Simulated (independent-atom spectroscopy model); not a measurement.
# SrLi₂GeS₄: microprobe k-ratios

Material: SrLi₂GeS₄, density 3.027 g/cm³ (from a cell in the Crystallography Open Database). Simulated microprobe data: single-scattering Monte Carlo (8000 tracks, Dirac elastic cross sections, Joy-Luo stopping), k-ratios against notional pure-element standards, absorption on the way out, no fluorescence or Coster-Kronig feeding. H to Be give no line.

Beam 15 keV at normal incidence, take-off angle 52.5°.

```tsv
line	mass share (%)	k-ratio	k / mass fraction	escaping fraction	mean depth (nm)
Sr Lα	29.0	0.237	0.82	0.76	580
Ge Lα	24.0	0.205	0.85	0.71	600
S Kα	42.4	0.367	0.87	0.75	560
```

Run: 0.58 s of CPU time on 1 thread of Intel(R) Xeon(R) Processor @ 2.60GHz (shared host), peak memory 0.87 GiB. The time includes the standards where they had not yet been cached.
